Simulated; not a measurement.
Runs of the program on Pb. The structure is cubic, space group Fm-3m (No. 225). Conventional cell: a = 4.950 Å, b = 4.950 Å, c = 4.950 Å, α = 90.00°, β = 90.00°, γ = 90.00°. Pb (site symmetry m-3m) has 12 Pb at 3.50 Å as nearest neighbours.

| task | level | potentials or basis | spin | cell | cutoff (eV) | points for each segment of the path | pressure (GPa) | V0 of scaled cells (Å³/atom) | relaxed volume (Å³/atom) | B0 (GPa) |
| --- | --- | --- | --- | --- | --- | --- | --- | --- | --- | --- |
| equation of state | PBEsol+D4 | built-in PAW | off | as given | 420 | - | - | (b) | - | (a) |
| equation of state | r2SCAN | built-in PAW | SOC, no magnetisation | as given | 500 | - | - | 31.07 | - | 45 |
| relaxation of cell and atoms | rPW86-PBE+rVV10 | built-in PAW | off | relaxed | 420 | - | 0.0 | - | 32.33 | - |
| band structure | LDA | JTH PAW LDA | off | as given | 1800 | 14 | -2.1 | - | - | - |
| relaxation of cell and atoms | exchange-only PBE | built-in PAW | off | relaxed | 420 | - | 0.0 | - | 39.94 | - |
| relaxation of cell and atoms | r2SCAN | built-in PAW | off | relaxed | 500 | - | 0.0 | - | 31.04 | - |
| equation of state | revPBE+D4 | built-in PAW | off | as given | 420 | - | - | (c) | - | 45 |

Alike in all rows: k mesh 9 × 9 × 9; smearing fermi-dirac 0.05 eV.

Problem. Fill in the values left out.

Solution. (a) 54; (b) 29.14; (c) 30.55.

Caveats: the plane-wave basis is chosen anew once the cell has moved, so the energies of steps on either side of that aren't comparable (some runs); the PAW data sets come from PBE, with cores solved anew for the run's functional, which leaves a small shift of forces and pressure (some runs); the PAW data sets were made with another functional, which shifts forces and pressure a little (some runs); the volume moved by over 15 % (some runs); the volume moved by +32 % from the deposited cell, more than functionals usually miss (some runs); the potentials were made for another functional, which shifts forces and pressure (some runs).

Runs at the PBE level aren't shown here.

Cost: 7 timed runs behind this took 3.4 to 40 s of wall time each (median 4 s), on 2 threads of Arm Neoverse V2. For example: r2SCAN cell relaxation, 3.4 s; revPBE+D4 equation of state, 3.6 s; PBEsol+D4 equation of state, 4 s; LDA band structure, 5.7 s; r2SCAN equation of state with spin-orbit coupling, 40 s. This isn't a like-for-like benchmark. The hosts were shared, and the program was a development build.
